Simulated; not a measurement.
# LiVS2: structure and electronic properties

Aim: for LiVS2, relax cell and atoms, compute bands, density of states and charges and compare with the cell as listed.

Computed with an electronic-structure code (DFT PBE, scalar-relativistic, plane waves, PAW, unless a step's input says otherwise).

**What is known from experiment.**

On cooling, layered LiVS$_2$ changes from a paramagnetic metal to a nonmagnetic insulator containing vanadium trimers. The first-order transition lies at about $305\ \mathrm{K}$ in polycrystalline material lithiated with n-BuLi [2], and near $314\ \mathrm{K}$ in powder with a Li content of 0.97 [1].

Differential scanning calorimetry on the same two preparations gives an entropy gain on entering the high-temperature phase of about $6.4\ \mathrm{J\,mol^{-1}\,K^{-1}}$ [2] and $7.99\ \mathrm{J\,mol^{-1}\,K^{-1}}$ [1]. The latter paper quotes $6.6\ \mathrm{J\,mol^{-1}\,K^{-1}}$ from earlier work, which is probably the same measurement as that of [2] rather than an independent one, and suggests that better sample quality explains its own larger value [1].

For the high-temperature phase, the X-ray pair distribution function of the Li$_{0.97}$ powder at $400\ \mathrm{K}$ has a V–S peak at about $2.43\ \mathrm{Å}$ [1]. A model with zigzag chains (Pm) fits these data better than the regular $P\bar{3}m1$ lattice [1]. A static calculation on the regular cell therefore omits a local distortion, as well as the thermal expansion that lengthens mean distances.

Least suitable for comparison is the broad peak near $3.43\ \mathrm{Å}$, where adjacent V–V and S–S distances overlap [1]; it should not be read as a single V–V distance.

Sources

[1] "Slow dynamics of disordered zigzag chain molecules in layered LiVS2 under electron irradiation" (2021, arXiv:2102.09795)
[2] "Anomalous metallic state in the vicinity of Metal to Valence Bond Solid insulator transition in LiVS2" (2009, arXiv:0908.1244)

The runs below aren't set against these values.

## (1) The starting structure

Symmetry: P-3m1, No. 164, trigonal system. Conventional cell: a = 3.380 Å, b = 3.380 Å, c = 6.138 Å, α = 90.00°, β = 90.00°, γ = 120.00°. Li (site symmetry -3m) is surrounded by 6 S at 2.54 Å. V (site symmetry -3m) is surrounded by 6 S at 2.43 Å. Around S (site symmetry 3m) lie 3 V at 2.43 Å and 3 Li at 2.54 Å.

Coordinates:

```cif
data_structure
_symmetry_space_group_name_H-M 'P-3m1'
_symmetry_Int_Tables_number 164
_cell_length_a 3.3803
_cell_length_b 3.3803
_cell_length_c 6.1381
_cell_angle_alpha 90.000
_cell_angle_beta 90.000
_cell_angle_gamma 120.000
_cell_volume 60.74
loop_
_atom_site_label
_atom_site_type_symbol
_atom_site_symmetry_multiplicity
_atom_site_Wyckoff_symbol
_atom_site_fract_x
_atom_site_fract_y
_atom_site_fract_z
_atom_site_occupancy
Li1 Li 1 b 0.00000 0.00000 0.50000 1
V1 V 1 a 0.00000 0.00000 0.00000 1
S1 S 2 d 0.33333 0.66667 0.23500 1
```

The structure comes from the Crystallography Open Database.

## (2) Probe: one point at the start

Contents of input.yaml:

```yaml
crystal:
  lattice:
    - [3.3803018739, 0.0, 0.0]
    - [-1.690150937, 2.9274272953, 0.0]
    - [0.0, 0.0, 6.1381]
  atoms:
    - { symbol: Li, position: [0.0, 0.0, 0.5] }
    - { symbol: V, position: [0.0, 0.0, 0.0], spin: 2.0 }
    - { symbol: S, position: [0.3333333333, 0.6666666667, 0.235] }
    - { symbol: S, position: [0.6666666667, 0.3333333333, 0.765] }
basis:
  ecutwfc: 420
kpoints:
  mp_grid: { grid: [6, 6, 4] }
hamiltonian:
  xc: pbe
scf:
  occupations: { method: gaussian, width: 0.1 }
  lower_state_search: "off"
output:
  forces: true
  stress: true
  eigenvalues: true
  populations: true
magnetization:
  spin_polarized: true
```

Command:

```
$ dft run input.yaml --threads 1 --pin off --max-ram 2560MiB --backend cpu --events-out ev --progress --plain --runs-dir out
```

Log, shortened:

```text
Warning: RAYON_NUM_THREADS=1 ignored (pool sized by the plan → 1); use --threads N
[...]
Pseudopotentials: kind: paw
Pseudopotential: Li, paw, valence charge 3, recommended cutoff 420 eV (normal), Li.paw
Pseudopotential: V, paw, valence charge 13, recommended cutoff 420 eV (normal), V.paw
Pseudopotential: S, paw, valence charge 6, recommended cutoff 420 eV (normal), S.paw
Functional definition: PBE
[...]
Crystal: 4 atoms, lattice volume = 60.740 Å³
Basis set: ecut = 420 eV, 1185 PW (Γ), exchange–correlation on 48×48×90 points (8 copies of the dense FFT grid, shifted against one another)
Bands: 19, of which v1, the nominal top of the filled ones, is band 14 counted from 1 (13 counted from 0)
Symmetry: 12 space group operations
[...]
  atom   3  S      0.00000000    -0.00000000    -0.23434449
  atom   4  S     -0.00000000     0.00000000     0.23434449
[...]
--- Stress (GPa, compression-positive) ---
        2.076488       0.000000       0.000000
        0.000000       2.076488      -0.000000
        0.000000      -0.000000      -1.124059
  P = ⅓ Tr σ = 1.0096 GPa (10.096 kbar)
--- Band table (eV; the first three rows and the last of 48) ---
  k-point 0 ↑: bands = ["-56.2958", "-37.0148", "-30.1347", "-30.1141", "-30.1141", "-5.4996", "-4.1939", "2.6240", "5.7215", "5.7215", "7.2728", "8.1645", "8.1645", "8.2736", "8.3082", "8.3082", "11.2672", "11.2672", "13.9809"]
[...]
--- Löwdin populations: 4 sites ---
  site symbol       q [e]    m [muB]
     0     Li      2.3598     0.0058
     1      V     12.2614     1.6635
     2      S      6.5775    -0.0242
     3      S      6.5775    -0.0242
  spilling = 0.007988 (of n_electrons = 28.000000)
```

Wall time 6 s (1 thread of Arm Neoverse V2, shared host); peak memory 0.35 GiB.

Per atom:

```
atom  moment in the atom's sphere (μB)  Löwdin electrons
 Li1                              0.01              2.36
  V2                              1.37             12.26
  S3                             -0.01              6.58
  S4                             -0.01              6.58
```

The Löwdin counts miss 0.22 of the 28 electrons, which the atomic orbitals do not span, so they are no charges.

Read-out: pressure 1.0 GPa, largest force 0.23 eV/Å, gap on this mesh none (metal). By this gap the next run takes a mesh of 15×15×8.

[end of part 1 of 4]
